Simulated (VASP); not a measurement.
# AlH3 (Pnnm) in VASP: a series of runs

The runs below take AlH3 through electric field gradients, with PBE, r2SCAN.

Everything below comes from runs of VASP 6.6.1. Logs are shortened: lines on timing, memory, paths and dates and some standing lists are left out, and cuts for length are marked.

### 1 Starting point

It takes space group Pnnm (No. 58, orthorhombic). Conventional cell: a = 5.381 Å, b = 7.356 Å, c = 5.775 Å, α = 90.00°, β = 90.00°, γ = 90.00°. Al (site symmetry 2/m) has 6 H at 1.77 to 1.78 Å as nearest neighbours. Al (site symmetry m) is surrounded by 6 H at 1.66 to 1.79 Å. H (site symmetry 2/m) is surrounded by 2 Al at 1.67 Å. Around H (site symmetry 1) lie 2 Al at 1.78 to 1.79 Å. H (site symmetry m) is surrounded by 2 Al at 1.68 to 1.71 Å. Around H (site symmetry m) lie 2 Al at 1.66 to 1.77 Å.

### 2 Electric field gradients, PBE

The input, INCAR:

```
SYSTEM = AlH3
ALGO = Fast
EDIFF = 1E-8
ENCUT = 520
GGA = PE
ISIF = 2
ISMEAR = -1
LASPH = .True.
LCHARG = .False.
LEFG = .True.
LREAL = Auto
LWAVE = .False.
NBANDS = 36
NELM = 100
PREC = Accurate
SIGMA = 0.02
```

The input, KPOINTS:

```
k-points
0
Gamma
  5 4 5
  0 0 0
```

The input, POSCAR:

```
AlH3
1.0
    5.3806200000      0.0000000000      0.0000000000
    0.0000000000      7.3555300000      0.0000000000
    0.0000000000      0.0000000000      5.7750900000
Al H
6 18
Direct
    0.0000000000      0.0000000000      0.5000000000
    0.5000000000      0.5000000000      0.0000000000
    0.7874200000      0.0848600000      0.0000000000
    0.2125800000      0.9151400000      0.0000000000
    0.2874200000      0.4151400000      0.5000000000
    0.7125800000      0.5848600000      0.5000000000
    0.0000000000      0.5000000000      0.5000000000
    0.5000000000      0.0000000000      0.0000000000
    0.7622000000      0.0777000000      0.3088000000
    0.2378000000      0.9223000000      0.3088000000
    0.2622000000      0.4223000000      0.1912000000
    0.7378000000      0.5777000000      0.1912000000
    0.2378000000      0.9223000000      0.6912000000
    0.7622000000      0.0777000000      0.6912000000
    0.7378000000      0.5777000000      0.8088000000
    0.2622000000      0.4223000000      0.8088000000
    0.0936000000      0.1302000000      0.0000000000
    0.9064000000      0.8698000000      0.0000000000
    0.5936000000      0.3698000000      0.5000000000
    0.4064000000      0.6302000000      0.5000000000
    0.6250000000      0.2775000000      0.0000000000
    0.3750000000      0.7225000000      0.0000000000
    0.1250000000      0.2225000000      0.5000000000
    0.8750000000      0.7775000000      0.5000000000
```

Potentials or basis: VASP PAW PBE potentials, release 64 (Al, H).

Launch:

```sh
$ cat potpaw_PBE.64/Al/POTCAR potpaw_PBE.64/H/POTCAR > POTCAR
$ mpirun -np 1 vasp_std > vasp.out
```

OUTCAR:

```text
SYSTEM = AlH3
   EDIFF = 1E-8
   ENCUT = 520
   GGA = PE
   ISIF = 2
   ISMEAR = -1
   LASPH = .True.
   LREAL = Auto
   NELM = 100
   PREC = Accurate

 ion  position               nearest neighbor table
   1  0.000  0.000  0.500-  23 1.77  24 1.77  13 1.78  14 1.78   9 1.78  10 1.78   3 3.17   4 3.17
                             3 3.17   4 3.17
   2  0.500  0.500  0.000-  21 1.77  22 1.77  15 1.78  16 1.78  11 1.78  12 1.78   5 3.17   6 3.17
                             5 3.17   6 3.17
   3  0.787  0.085  0.000-  21 1.66   8 1.67  17 1.68  18 1.71  14 1.79   9 1.79   4 2.61   1 3.17
                             1 3.17   4 3.34
   4  0.213  0.915  0.000-  22 1.66   8 1.67  18 1.68  17 1.71  13 1.79  10 1.79   3 2.61   1 3.17
                             1 3.17   3 3.34
   5  0.287  0.415  0.500-  23 1.66   7 1.67  19 1.68  20 1.71  16 1.79  11 1.79   6 2.61   2 3.17
                             2 3.17   6 3.34
   6  0.713  0.585  0.500-  24 1.66   7 1.67  20 1.68  19 1.71  15 1.79  12 1.79   5 2.61   2 3.17
                             2 3.17   5 3.34
   7  0.000  0.500  0.500-   5 1.67   6 1.67
   8  0.500  0.000  0.000-   3 1.67   4 1.67
   9  0.762  0.078  0.309-   1 1.78   3 1.79
  10  0.238  0.922  0.309-   1 1.78   4 1.79
  11  0.262  0.422  0.191-   2 1.78   5 1.79
  12  0.738  0.578  0.191-   2 1.78   6 1.79
[... 10 lines left out ...]
  23  0.125  0.222  0.500-   5 1.66   1 1.77
  24  0.875  0.778  0.500-   6 1.66   1 1.77

  LATTYP: Found a simple orthorhombic cell.
 ALAT       =     5.3806200000
 B/A-ratio  =     1.0733131126
 C/A-ratio  =     1.3670413447

  Lattice vectors:

 A1 = (  -5.3806200000,   0.0000000000,   0.0000000000)
 A2 = (   0.0000000000,   0.0000000000,   5.7750900000)
 A3 = (   0.0000000000,   7.3555300000,   0.0000000000)

Analysis of symmetry for initial positions (statically):
=====================================================================
 Subroutine PRICEL returns:
 Original cell was already a primitive cell.

 Routine SETGRP: Setting up the symmetry group for a
 simple orthorhombic supercell.

 Subroutine GETGRP returns: Found  8 space group operations
 (whereof  4 operations were pure point group operations)
 out of a pool of  8 trial point group operations.

The static configuration has the point symmetry C_2h.
 The point group associated with its full space group is D_2h.

Analysis of symmetry for dynamics (positions and initial velocities):
[... 1012 lines left out ...]
  --------------------------------------------------------------------------------------
  -------------------------------------------------------------------------------------
  Total       -1.8900626      5.6793083     -3.8136765      0.0000000      0.0000000      0.0000000
  in kB      -13.2489582     39.8108068    -26.7331040      0.0000000      0.0000000      0.0000000
  external PRESSURE =      -0.0570851 kB  Pullay stress =       0.0000000 kB

 VOLUME and BASIS-vectors are now :
 -----------------------------------------------------------------------------
  energy-cutoff  :      520.00
  volume of cell :      228.56
      direct lattice vectors                 reciprocal lattice vectors
     5.380620000  0.000000000  0.000000000     0.185852188  0.000000000  0.000000000
     0.000000000  7.355530000  0.000000000     0.000000000  0.135952134  0.000000000
     0.000000000  0.000000000  5.775090000     0.000000000  0.000000000  0.173157475

 POSITION                                       TOTAL-FORCE (eV/Angst)
 -----------------------------------------------------------------------------------
      0.00000      0.00000      2.88754         0.000000      0.000000      0.000000
      2.69031      3.67776      0.00000         0.000000      0.000000      0.000000
      4.23681      0.62419      0.00000        -0.584268     -0.063251      0.000000
      1.14381      6.73134      0.00000         0.584268      0.063251     -0.000000
      1.54650      3.05357      2.88754        -0.584268      0.063251      0.000000
      3.83412      4.30196      2.88754         0.584268     -0.063251      0.000000
[... 16 lines left out ...]
      0.67258      1.63661      2.88754         0.103215     -0.742021      0.000000
      4.70804      5.71892      2.88754        -0.103215      0.742021     -0.000000
 -----------------------------------------------------------------------------------
    total drift:                               -0.000000      0.000000      0.000000

  FREE ENERGIE OF THE ION-ELECTRON SYSTEM (eV)
  ---------------------------------------------------
  free  energy   TOTEN  =       -82.5154995287 eV

  energy  without entropy=      -82.5154995287  energy(sigma->0) =      -82.51549953

 Electric field gradients (V/A^2)
---------------------------------------------------------------------
 ion       V_xx      V_yy      V_zz      V_xy      V_xz      V_yz
---------------------------------------------------------------------
   1      -3.531     2.609     0.922     4.863    -0.000    -0.000
   2      -3.531     2.609     0.922    -4.863     0.000     0.000
   3     -16.746     0.470    16.277     4.145    -0.000    -0.000
   4     -16.746     0.470    16.277     4.145     0.000     0.000
   5     -16.746     0.470    16.277    -4.145    -0.000    -0.000
   6     -16.746     0.470    16.277    -4.145    -0.000     0.000
[... 16 lines left out ...]
  23      -2.552    10.156    -7.604     9.394    -0.000    -0.000
  24      -2.552    10.156    -7.604     9.394    -0.000     0.000
---------------------------------------------------------------------

 Electric field gradients after diagonalization (V/A^2)
 (convention: |V_zz| > |V_xx| > |V_yy|)
----------------------------------------------------------------------
 ion       V_xx      V_yy      V_zz     asymmetry (V_yy - V_xx)/ V_zz
----------------------------------------------------------------------
   1       5.290     0.922    -6.212       0.703
   2       5.290     0.922    -6.212       0.703
   3      16.277     1.416   -17.692       0.840
   4      16.277     1.416   -17.692       0.840
   5      16.277     1.416   -17.692       0.840
   6      16.277     1.416   -17.692       0.840
[... 16 lines left out ...]
  23      -7.604    -7.539    15.143       0.004
  24      -7.604    -7.539    15.143       0.004
----------------------------------------------------------------------

           NMR quadrupolar parameters

 Cq : quadrupolar parameter    Cq=e*Q*V_zz/h
 eta: asymmetry parameters     (V_yy - V_xx)/ V_zz
 Q  : nuclear electric quadrupole moment in mb (millibarn)
----------------------------------------------------------------------
 ion       Cq(MHz)       eta       Q (mb)
----------------------------------------------------------------------
   1      -0.015       0.703       1.000
   2      -0.015       0.703       1.000
   3      -0.043       0.840       1.000
   4      -0.043       0.840       1.000
   5      -0.043       0.840       1.000
   6      -0.043       0.840       1.000
[... 16 lines left out ...]
  23       0.037       0.004       1.000
  24       0.037       0.004       1.000
----------------------------------------------------------------------
```

OSZICAR:

```text
N       E                     dE             d eps       ncg     rms          rms(c)
DAV:   1     0.269620713537E+02    0.26962E+02   -0.13029E+04  1944   0.802E+02
[... 12 lines left out ...]
RMM:  14    -0.825155006075E+02   -0.24558E-06   -0.19080E-05  2600   0.202E-02    0.278E-02
RMM:  15    -0.825155003330E+02    0.27445E-06   -0.35837E-06  2694   0.779E-03    0.173E-02
RMM:  16    -0.825154996527E+02    0.68036E-06   -0.14551E-06  2320   0.433E-03    0.289E-03
RMM:  17    -0.825154996392E+02    0.13517E-07   -0.32651E-07  2341   0.228E-03    0.987E-04
RMM:  18    -0.825154995832E+02    0.55937E-07   -0.95467E-08  2527   0.128E-03    0.514E-04
RMM:  19    -0.825154995230E+02    0.60243E-07   -0.44407E-08  2309   0.829E-04    0.901E-04
RMM:  20    -0.825154995287E+02   -0.56953E-08   -0.79905E-09  1530   0.438E-04
   1 F= -.82515500E+02 E0= -.82515500E+02  d E =-.168693E-10
```

stdout:

```text
POSCAR found type information on POSCAR AlH
 POSCAR found :  2 types and      24 ions
 scaLAPACK will be used
 LDA part: xc-table for (Slater+PW92), standard interpolation
 POSCAR, INCAR and KPOINTS ok, starting setup
 FFT: planning ... GRIDC
 FFT: planning ... GRID_SOFT
 FFT: planning ... GRID
 WAVECAR not read
 entering main loop
ion   1

ion   2

ion   3

ion   4

ion   5

ion   6

ion   7

ion   8

ion   9
     0.0000116    -0.1662208     0.0159358     0.1077157    -0.0689821     0.1866217
     0.0000158    -0.1662208     0.0159358     0.1077157    -0.0689821     0.1866217
     0.0000215    -0.1662208     0.0159358     0.1077157    -0.0689821     0.1866217
     0.0000293    -0.1662208     0.0159358     0.1077157    -0.0689821     0.1866217
[... 85 lines left out ...]
ion  18

ion  19

ion  20

ion  21

ion  22

ion  23

ion  24
```

Run time: 2.9 min. Hardware: 1 thread of Intel Xeon 6975P-C (Granite Rapids), shared host; peak memory 0.39 GiB.

What came out:

```yaml
Free_energy: -82.5155 eV
Pressure: 0.0 GPa
Largest_force: 0.755 eV/Å
Band_gap_on_the_k_mesh: 3.16 eV, indirect (least direct gap 3.48 eV)
```

Forces on the atoms (eV/Å):
```
Al   0.000  0.000  0.000
Al   0.000  0.000  0.000
Al  -0.584 -0.063  0.000
Al   0.584  0.063  0.000
Al  -0.584  0.063  0.000
Al   0.584 -0.063  0.000
H    0.000  0.000  0.000
H    0.000  0.000  0.000
H    0.587 -0.170 -0.248
H   -0.587  0.170 -0.248
H    0.587  0.170  0.248
H   -0.587 -0.170  0.248
H   -0.587  0.170  0.248
H    0.587 -0.170  0.248
H   -0.587 -0.170 -0.248
H    0.587  0.170 -0.248
H    0.058  0.752  0.000
H   -0.058 -0.752  0.000
H    0.058 -0.752  0.000
H   -0.058  0.752  0.000
H    0.103  0.742  0.000
H   -0.103 -0.742  0.000
H    0.103 -0.742  0.000
H   -0.103  0.742  0.000
```

Stress tensor (GPa, compression positive):
```
-1.32  0.00  0.00
 0.00  3.98  0.00
 0.00  0.00 -2.67
```

Levels at points of the mesh, in eV from the valence-band top:
```csv
k point,band 14,band 15,band 16,band 17,band 18,band 19,band 20,band 21,band 22,band 23
"(0.00, 0.00, 0.00)",-1.45,-1.41,-1.38,-1.09,-0.53,3.34,3.54,3.93,4.75,4.98
"(0.00, 0.50, 0.00)",-1.56,-1.35,-1.35,-1.03,-1.03,3.18,3.18,4.70,4.70,5.28
```

Electric field gradients, principal values (V/Å²):
| atom | Vxx | Vyy | Vzz |
| --- | --- | --- | --- |
| 1 Al | 0.922 | 5.290 | -6.212 |
| 2 Al | 0.922 | 5.290 | -6.212 |
| 3 Al | 1.416 | 16.277 | -17.692 |
| 4 Al | 1.416 | 16.277 | -17.692 |
| 5 Al | 1.416 | 16.277 | -17.692 |
| 6 Al | 1.416 | 16.277 | -17.692 |
| 7 H | -8.781 | -8.868 | 17.650 |
| 8 H | -8.781 | -8.868 | 17.650 |
| 9 H | -2.805 | -5.599 | 8.404 |
| 10 H | -2.805 | -5.599 | 8.404 |
| 11 H | -2.805 | -5.599 | 8.404 |
| 12 H | -2.805 | -5.599 | 8.404 |
| 13 H | -2.805 | -5.599 | 8.404 |
| 14 H | -2.805 | -5.599 | 8.404 |
| 15 H | -2.805 | -5.599 | 8.404 |
| 16 H | -2.805 | -5.599 | 8.404 |
| 17 H | 0.355 | 7.007 | -7.362 |
| 18 H | 0.355 | 7.007 | -7.362 |
| 19 H | 0.355 | 7.007 | -7.362 |
| 20 H | 0.355 | 7.007 | -7.362 |
| 21 H | -7.539 | -7.604 | 15.143 |
| 22 H | -7.539 | -7.604 | 15.143 |
| 23 H | -7.539 | -7.604 | 15.143 |
| 24 H | -7.539 | -7.604 | 15.143 |

Caveat: an odd mesh through Γ misses points on the zone boundary, where band edges often lie.

### 3 Electric field gradients, r2SCAN

The input, POSCAR:

```
AlH3
1.0
    5.3806200000      0.0000000000      0.0000000000
    0.0000000000      7.3555300000      0.0000000000
    0.0000000000      0.0000000000      5.7750900000
Al H
6 18
Direct
    0.0000000000      0.0000000000      0.5000000000
    0.5000000000      0.5000000000      0.0000000000
    0.7889071220      0.0864835467      0.0000000000
    0.2110928780      0.9135164533      0.0000000000
    0.2889071220      0.4135164533      0.5000000000
    0.7110928780      0.5864835467      0.5000000000
    0.0000000000      0.5000000000      0.5000000000
    0.5000000000      0.0000000000      0.0000000000
    0.7965577304      0.0861065767      0.2987781935
    0.2034422696      0.9138934233      0.2987781935
    0.2965577304      0.4138934233      0.2012218065
    0.7034422696      0.5861065767      0.2012218065
    0.2034422696      0.9138934233      0.7012218065
    0.7965577304      0.0861065767      0.7012218065
    0.7034422696      0.5861065767      0.7987781935
    0.2965577304      0.4138934233      0.7987781935
    0.1009063780      0.1393944469      0.0000000000
    0.8990936220      0.8606055531      0.0000000000
    0.6009063780      0.3606055531      0.5000000000
    0.3990936220      0.6393944469      0.5000000000
    0.6787372792      0.3024919061      0.0000000000
    0.3212627208      0.6975080939      0.0000000000
    0.1787372792      0.1975080939      0.5000000000
    0.8212627208      0.8024919061      0.5000000000
```

The input, INCAR.step1:

```
SYSTEM = AlH3
PREC = Accurate
ENCUT = 520
ISMEAR = -1
SIGMA = 0.02
LREAL = Auto
LASPH = .TRUE.
NELM = 80
NBANDS = 36
GGA = PE
ALGO = Normal
EDIFF = 1E-4
LWAVE = .TRUE.
LCHARG = .FALSE.
```

The input, INCAR.step2:

```
SYSTEM = AlH3
PREC = Accurate
ENCUT = 520
EDIFF = 1E-8
ISMEAR = -1
SIGMA = 0.02
LREAL = Auto
LASPH = .TRUE.
NELM = 80
ALGO = Normal
ISIF = 2
LWAVE = .FALSE.
LCHARG = .FALSE.
METAGGA = R2SCAN
LMIXTAU = .TRUE.
LEFG = .TRUE.
NBANDS = 36
ISTART = 1
```

The input, KPOINTS:

```
regular mesh
0
G
  5 4 5
  0 0 0
```

Potentials or basis: VASP PAW PBE potentials, release 64 (Al, H).

Launch:

```sh
$ cat potpaw_PBE.64/Al/POTCAR potpaw_PBE.64/H/POTCAR > POTCAR
$ cp INCAR.step1 INCAR
$ mpirun -np 1 vasp_std > vasp.out
$ cp INCAR.step2 INCAR
$ mpirun -np 1 vasp_std > vasp.out
```

OUTCAR:

```text
SYSTEM = AlH3
   PREC = Accurate
   ENCUT = 520
   EDIFF = 1E-8
   ISMEAR = -1
   LREAL = Auto
   LASPH = .TRUE.
   NELM = 80
   ISIF = 2
   METAGGA = R2SCAN
   ISTART = 1

 ion  position               nearest neighbor table
   1  0.000  0.000  0.500-   9 1.72  10 1.72  13 1.72  14 1.72  23 1.74  24 1.74   3 3.17   4 3.17
                             3 3.17   4 3.17
   2  0.500  0.500  0.000-  11 1.72  12 1.72  15 1.72  16 1.72  21 1.74  22 1.74   5 3.17   6 3.17
                             5 3.17   6 3.17
   3  0.789  0.086  0.000-   8 1.68  21 1.70  17 1.72   9 1.73  14 1.73  18 1.76   4 2.60   1 3.17
                             1 3.17   4 3.36
   4  0.211  0.914  0.000-   8 1.68  22 1.70  18 1.72  10 1.73  13 1.73  17 1.76   3 2.60   1 3.17
                             1 3.17   3 3.36
   5  0.289  0.414  0.500-   7 1.68  23 1.70  19 1.72  11 1.73  16 1.73  20 1.76   6 2.60   2 3.17
                             2 3.17   6 3.36
[... 1140 lines left out ...]
 (convention: |V_zz| > |V_xx| > |V_yy|)
----------------------------------------------------------------------
 ion       V_xx      V_yy      V_zz     asymmetry (V_yy - V_xx)/ V_zz
----------------------------------------------------------------------
   1      -5.187    -4.767     9.954       0.042
   2      -5.187    -4.767     9.954       0.042
   3       6.674     1.828    -8.502       0.570
   4       6.674     1.828    -8.502       0.570
   5       6.674     1.828    -8.502       0.570
   6       6.674     1.828    -8.502       0.570
[... 16 lines left out ...]
  23      -7.645    -7.323    14.968       0.021
  24      -7.645    -7.323    14.968       0.021
----------------------------------------------------------------------

           NMR quadrupolar parameters

 Cq : quadrupolar parameter    Cq=e*Q*V_zz/h
 eta: asymmetry parameters     (V_yy - V_xx)/ V_zz
 Q  : nuclear electric quadrupole moment in mb (millibarn)
----------------------------------------------------------------------
 ion       Cq(MHz)       eta       Q (mb)
----------------------------------------------------------------------
   1       0.024       0.042       1.000
   2       0.024       0.042       1.000
   3      -0.021       0.570       1.000
   4      -0.021       0.570       1.000
   5      -0.021       0.570       1.000
   6      -0.021       0.570       1.000
[... 16 lines left out ...]
  23       0.036       0.021       1.000
  24       0.036       0.021       1.000
----------------------------------------------------------------------
```

Wall time 9.4 min (1 thread of Intel Xeon 6975P-C (Granite Rapids), shared host); peak memory 0.4 GiB.

Results:

* Free energy: -103.9691 eV
* Pressure: -1.1 GPa
* Largest force: 0.151 eV/Å
* Band gap on the k mesh: 3.90 eV, indirect (least direct gap 4.05 eV)

Forces on the atoms (eV/Å):
```
Al   0.000  0.000  0.000
Al   0.000  0.000  0.000
Al  -0.030 -0.011  0.000
Al   0.030  0.011  0.000
Al  -0.030  0.011  0.000
Al   0.030 -0.011  0.000
H    0.000  0.000  0.000
H    0.000  0.000  0.000
H    0.066 -0.035 -0.022
H   -0.066  0.035 -0.022
H    0.066  0.035  0.022
H   -0.066 -0.035  0.022
H   -0.066  0.035  0.022
H    0.066 -0.035  0.022
H   -0.066 -0.035 -0.022
H    0.066  0.035 -0.022
H   -0.071 -0.133  0.000
H    0.071  0.133  0.000
H   -0.071  0.133  0.000
H    0.071 -0.133  0.000
H   -0.022 -0.002  0.000
H    0.022  0.002  0.000
H   -0.022  0.002  0.000
H    0.022 -0.002  0.000
```

Stress tensor (GPa, compression positive):
```
-0.98  0.00  0.00
 0.00 -1.00  0.00
 0.00  0.00 -1.25
```

Electric field gradients, principal values (V/Å²):
| atom | Vxx | Vyy | Vzz |
| --- | --- | --- | --- |
| 1 Al | -4.767 | -5.187 | 9.954 |
| 2 Al | -4.767 | -5.187 | 9.954 |
| 3 Al | 1.828 | 6.674 | -8.502 |
| 4 Al | 1.828 | 6.674 | -8.502 |
| 5 Al | 1.828 | 6.674 | -8.502 |
| 6 Al | 1.828 | 6.674 | -8.502 |
| 7 H | -8.621 | -8.674 | 17.295 |
| 8 H | -8.621 | -8.674 | 17.295 |
| 9 H | -4.600 | -7.266 | 11.866 |
| 10 H | -4.600 | -7.266 | 11.866 |
| 11 H | -4.600 | -7.266 | 11.866 |
| 12 H | -4.600 | -7.266 | 11.866 |
| 13 H | -4.600 | -7.266 | 11.866 |
| 14 H | -4.600 | -7.266 | 11.866 |
| 15 H | -4.600 | -7.266 | 11.866 |
| 16 H | -4.600 | -7.266 | 11.866 |
| 17 H | 0.375 | 5.636 | -6.011 |
| 18 H | 0.375 | 5.636 | -6.011 |
| 19 H | 0.375 | 5.636 | -6.011 |
| 20 H | 0.375 | 5.636 | -6.011 |
| 21 H | -7.323 | -7.645 | 14.968 |
| 22 H | -7.323 | -7.645 | 14.968 |
| 23 H | -7.323 | -7.645 | 14.968 |
| 24 H | -7.323 | -7.645 | 14.968 |

Caveat: the PAW data sets were made with another functional, which shifts forces and pressure a little; an odd mesh through Γ misses points on the zone boundary, where band edges often lie.
